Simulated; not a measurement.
**Calculated quadrupolar parameters for ZrS₂**

The cell is a Materials Project structure (computed, not necessarily an observed phase), whose atoms a relaxation with r2SCAN at fixed cell left in place.

```cif
data_structure
_symmetry_space_group_name_H-M 'P 1'
_symmetry_Int_Tables_number 1
_cell_length_a 3.6914
_cell_length_b 3.6914
_cell_length_c 6.0411
_cell_angle_alpha 90.000
_cell_angle_beta 90.000
_cell_angle_gamma 120.000
_cell_volume 71.29
loop_
_atom_site_label
_atom_site_type_symbol
_atom_site_fract_x
_atom_site_fract_y
_atom_site_fract_z
_atom_site_occupancy
Zr1 Zr 0.00000 0.00000 0.00000 1
S2 S 0.66667 0.33333 0.76209 1
S3 S 0.33333 0.66667 0.23791 1
```

Atom numbers follow the list; atoms alike are taken as one site, whose name carries the number of the first.

All values are calculated (DFT, r2SCAN, plane waves and PAW, scalar-relativistic, 500 eV cutoff, Γ-centred 10×10×6 k-points, Fermi–Dirac smearing 0.01 eV), not measured.

Conventions: |V_zz| ≥ |V_yy| ≥ |V_xx|, η = (V_xx − V_yy)/V_zz, C_Q = eQV_zz/h. ν_Q = 3|C_Q|/[2I(2I − 1)].

⁹¹Zr: I = 5/2, Q = -176.0 mb; 33S: I = 3/2, Q = -69.40 mb. Q values from Pyykkö, Mol. Phys. 116, 1328 (2018).

(1) Give the quadrupolar parameters of the distinct sites.

Answers

(1) 

```tsv
site	atoms (order as listed)	first shell	C_Q (MHz)	η	ν_Q (MHz)
Zr	1	6 S at 2.57 Å	1.22	0.00	0.183
S	2, 3	3 Zr at 2.57 Å	0.400	0.00	0.200
```

An axis of threefold or higher order runs through Zr and S, so V_zz lies along it and η is zero.

Without spin–orbit coupling (the program notes it for Zr) the gradients can shift by some per cent, and by up to a factor of two, as the program warns.

The run behind this (3 atoms in its input) took 31 s of wall time on one thread of Arm Neoverse V2, with a peak memory of 0.59 GiB. The command was `dft run input.yaml --threads 1 --pin off --max-ram 3072MiB --backend cpu --events-out ev --progress --plain --runs-dir out`. The host was shared, and the program was a development build.
